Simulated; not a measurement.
Crystal: MgTl.

```
Tl Mg
1.0
     3.62800    0.00000    0.00000
     0.00000    3.62800    0.00000
     0.00000    0.00000    3.62800
Tl Mg
1 1
Cartesian
  1.8140 1.8140 1.8140
  0.0000 0.0000 0.0000
```

Base run:

| Quantity | Value |
| --- | --- |
| Program | unnamed code |
| Functional | PBEsol |
| Potentials or basis | all-electron LAPW, scalar-relativistic |
| Cutoff | 157 eV |
| Density cutoff | 628 eV |
| Basis error allowed | 0.001 eV/atom |
| k mesh | 7 × 7 × 7 |
| Occupations | fermi-dirac, width 0.05 eV |
| Spin | no spin polarisation |

Its results: pressure -0.9 GPa.

**Question.** The run is repeated on the same cell with these changes: functional from PBEsol to r2SCAN. What comes out?

**Answer.** Pressure -0.4 GPa.

Not every run made on this cell is shown here.

Wall time of the runs with 2 atoms in the input: PBEsol band structure, 7.9 s; r2SCAN band structure, 9 s. They ran on one thread of Arm Neoverse V1. Each time covers all that its run computed. The hosts were shared, and the program was a development build.
